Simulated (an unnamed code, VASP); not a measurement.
## H4C: VASP beside the unnamed code

```xyz
5
Lattice="-2.4789 2.4789 2.4789 2.4789 -2.4789 2.4789 2.4789 2.4789 -2.4789" Properties=species:S:1:pos:R:3 pbc="T T T"
H     1.8942    1.8942   -1.8501
H    -1.8059    1.8942    1.8501
H     1.8942   -1.8059    1.8501
H     0.6731    0.6731    0.6289
C     0.0000    0.0000    0.0000
```

Change from the starting cell: all H atoms moved +0.062 Å, as atom 1 along Cartesian [1 1 0].

Alike in both runs: task single point; functional PBEsol; k mesh 6 × 6 × 6; occupations gaussian, width 0.05 eV; no spin polarisation.

|  | VASP | unnamed code |
| --- | --- | --- |
| version | VASP 6.6.1 | unnamed code |
| potentials or method | VASP PAW PBE potentials, release 64 (H, C) | scalar-relativistic, plane waves, PAW |
| plane-wave cutoff (eV) | 520 | 420 |
| valence electrons in the cell | 8 | 8 |

VASP gave:

| Quantity | Value |
| --- | --- |
| gap on the k mesh at the Fermi level (eV) | 7.24 |
| least direct gap on the mesh (eV) | 7.24 |
| pressure (GPa) | 1.3 |
| largest component of the traceless stress (GPa) | 2.70 |
| rms of the force components (eV/Å) | 1.055 |

Question: Which values does the unnamed code return?

Answer: gap on the k mesh at the Fermi level (eV): 7.25; least direct gap on the mesh (eV): 7.25; pressure (GPa): 1.3; largest component of the traceless stress (GPa): 2.70; rms of the force components (eV/Å): 1.056.

Atom by atom the forces differ by 0.016 eV/Å (rms over components).

Caveats: the PAW data sets were made with another functional, which shifts forces and pressure a little (VASP). A k mesh can miss the band edges.
